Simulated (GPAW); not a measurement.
Crystal: BaTaO3.

```
Ta Ba O
1.0
     4.13085    0.00000    0.00000
     0.00000    4.13085    0.00000
     0.00000    0.00000    4.13085
Ta Ba O
1 1 3
Direct
  0.50000 0.50000 0.50000
  0.00000 0.00000 0.00000
  0.50000 0.50000 0.00000
  0.50000 0.00000 0.50000
  0.00000 0.50000 0.50000
```

The cell comes from a database or a generator and needn't be the stable form of this composition.

Base run:

```yaml
Program: GPAW 26.7.0
Functional: PBEsol
Potentials_or_basis: PAW data sets generated in the run's folder for this functional
Cutoff: 800 eV
Basis: pw
k_mesh: 7 × 7 × 7
Occupations: fermi-dirac, width 0.05 eV
Spin: no spin polarisation
Hubbard_terms: Ta d U = 2 eV
```

Its results: pressure -5.5 GPa.

**Question.** The run is repeated on the same cell with these changes: hubbard terms from Ta d U = 2 eV to Ta d U = 4 eV. What comes out?

**Answer.** Pressure -3.8 GPa.

Caveats: an odd number of electrons without spin polarisation forces a metal; a magnetic or distorted state may lie lower; U without spin polarisation on a metal has little footing.

Of two timed runs behind this (PBEsol+U band structure; inputs of 5 atoms), the shorter took 4 min of wall time and the longer 4.6 min, on one thread of Intel Xeon Platinum 8488C (Sapphire Rapids). The hosts were shared, so the times are rough.
